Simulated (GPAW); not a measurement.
Pb:

```
CELL_PARAMETERS angstrom
3.48000 0.00000 0.00000
-1.74000 3.01377 0.00000
0.00000 0.00000 5.59000
ATOMIC_POSITIONS crystal
Pb 0.66667 0.33333 0.75000
Pb 0.33333 0.66667 0.25000
```

This isn't the form of Pb at room conditions, which is fcc.

- Program: GPAW 26.7.0
- Task: relaxation of cell and atoms
- Functional: PBE
- Potentials or basis: GPAW PAW data sets (gpaw-data 1.2.1)
- Cutoff: 600 eV
- Basis: pw
- k mesh: 7 × 7 × 4
- Occupations: fermi-dirac, width 0.05 eV
- Spin: no spin polarisation

At the start: pressure 3.5 GPa; volume 29.31 Å³/atom.

Task: Where does the relaxation end?

Result: Over 8 steps the energy falls by 22.4 meV/atom and the volume is 31.54 Å³/atom (+7.6 %); space group P6_3/mmc (No. 194, to 0.05 Å).

The path:
```
step  energy change (eV)  largest force (eV/Å)  pressure (GPa)  volume (Å³)
   1              0.0000                0.0000            3.52        58.63
   2             -0.0161                0.0000            2.74        59.44
   3             -0.0443                0.0000            0.25        62.62
   4             -0.0445                0.0000            0.01        62.99
   5             -0.0446                0.0000           -0.03        63.06
   6             -0.0446                0.0000           -0.07        63.13
   7             -0.0447                0.0000           -0.07        63.14
   8             -0.0448                0.0000           -0.03        63.08
```

Final structure:
```
Pb
1.0
     3.58147    0.00000    0.00000
    -1.79074    3.10165    0.00000
     0.00000    0.00000    5.67831
Pb
2
Direct
  0.66667 0.33333 0.75000
  0.33333 0.66667 0.25000
```

Caveat: the real-space grid changes only in steps as the cell moves.

Timing: the PBE cell relaxation behind this (2 atoms in its input) took 4.8 min of wall time on one thread of Arm Neoverse N1. The host was shared with other jobs, which can slow a run.
